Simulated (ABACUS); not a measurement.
# TaP under changes of volume

One of the cells (15.756 Å³/atom); the others are scaled copies at fixed shape and fractional positions:

```
Ta P
1.0
    -1.66250    1.66250    5.70070
     1.66250   -1.66250    5.70070
     1.66250    1.66250   -5.70070
Ta P
2 2
Direct
  0.74958 0.74958 0.00000
  0.49958 0.99958 0.50000
  0.16642 0.16642 0.00000
  0.91642 0.41642 0.50000
```

The cell is a database's computed one.

| Property | Result |
| --- | --- |
| Program | ABACUS 3.10.1 |
| Functional | PBE |
| Potentials or basis | PseudoDojo NC SR 0.4.1 PBE standard |
| Cutoff | 789 eV |
| Density cutoff | 3157 eV |
| Basis | plane waves |
| k mesh | 11 × 11 × 11 |
| Occupations | fermi-dirac, width 0.05 eV |
| Spin | no spin polarisation |

```csv
volume (Å³/atom),energy over the lowest point (meV/atom),pressure (GPa),largest force (eV/Å)
14.811,51.95,16.7,0.038
15.126,24.65,11.2,0.029
15.441,7.68,6.2,0.020
15.756,0.00,1.7,0.012
16.071,0.70,-2.3,0.005
16.386,8.94,-6.0,0.002
16.702,?,?,?
```

Question: What does the run at 16.702 Å³/atom give?

Answer: Energy over the lowest point 23.97 meV/atom; pressure -9.3 GPa; largest force 0.008 eV/Å.

Worked out: A Birch-Murnaghan fit of order 3 (a polynomial in V^(-2/3)) to the other rows has its minimum at 15.88 Å³/atom with B0 = V·E''(V) = 206 GPa and B' = 4.3 at fixed shape and positions, which overstates the stiffness. It gives 24.04 meV/atom at 16.702 Å³/atom, against the run's 23.97, and -dE/dV = -9.3 GPa, against -9.3.

Energies are extrapolated to zero smearing.

Caveats: there are fewer bands than atomic start orbitals, so a level may be missed at k points of high symmetry.

Timing: 7 timed runs behind this (PBE equation of state; inputs of 4 atoms) took 68 to 85 s of wall time each (median 84 s), on 4 MPI ranks of Intel Xeon 6975P-C (Granite Rapids). Launch command: `OMP_NUM_THREADS=1 mpirun -np 4 abacus > log`. The hosts were shared with other jobs.
